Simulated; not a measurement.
BPPbO5, one structure, two calculations

Cell: a computed structure from the Materials Project (it need not be an observed phase), taken as it stands.

Space group P3_121 (No. 152); a = 7.0142, c = 6.9386 Å, γ = 120.00°.

```
site  Wyckoff  site symmetry       x       y       z
   B       3a            .2.  0.0981  0.0981  0.0000
   P       3b            .2.  0.6000  0.6000  0.5000
  Pb       3a            .2.  0.6105  0.6105  0.0000
 O10       6c              1  0.8610  0.4426  0.0245
 O13       3b            .2.  0.9574  0.0000  0.8333
 O16       6c              1  0.3315  0.1458  0.9620
```

One atom of each set is listed.

First run. The numbers come from a DFT calculation (PBE, plane waves and PAW, scalar-relativistic, 420 eV cutoff, Γ-centred 4×4×4 k-points, Fermi–Dirac smearing 0.02 eV).

```csv
site,V_zz (10²¹ V/m²),η
B,-0.76,0.83
P,5.00,0.86
Pb,-14.08,0.20
O10,8.72,0.26
O13,9.55,0.41
O16,10.68,0.60
```

Second run. The same atoms and settings, except that the functional is r2SCAN and the cutoff is 500 eV.

(1) What does the second run give?

Answers

(1) 

```json
{"site": "B", "V_zz": "-0.78", "η": "0.85", "change of V_zz": "-0.02"}
{"site": "P", "V_zz": "5.24", "η": "0.88", "change of V_zz": "+0.24"}
{"site": "Pb", "V_zz": "-13.77", "η": "0.17", "change of V_zz": "+0.31"}
{"site": "O10", "V_zz": "8.85", "η": "0.23", "change of V_zz": "+0.13"}
{"site": "O13", "V_zz": "9.62", "η": "0.45", "change of V_zz": "+0.07"}
{"site": "O16", "V_zz": "10.81", "η": "0.60", "change of V_zz": "+0.13"}
```

The largest change of V_zz is on Pb, from -14.08 to -13.77. In per cent, |V_zz| changes by +3 on B, +5 on P, -2 on Pb, +1 to +2 on O (all sites that start above 0.5).

Spin–orbit coupling is left out, which by the program's warning shifts gradients at and beside heavy atoms such as Pb by some per cent, and by up to a factor of two.
For the second run: At this cell the principal stresses reach 5 GPa in size with r2SCAN, which can matter for small gradients. The largest force is 0.5 eV/Å, so the atoms aren't at the calculated equilibrium and relaxing them would move these values.

Timing: of two timed runs behind this (inputs of 24 atoms), the shorter needed 61 s of wall time and the longer 83 s, on one thread of Intel Xeon Platinum 8488C (Sapphire Rapids). Launch command: `dft run input.yaml --threads 1 --pin off --max-ram 2560MiB --backend cpu --events-out ev --progress --plain --runs-dir out`. The hosts were shared with other jobs. The program was a development build.
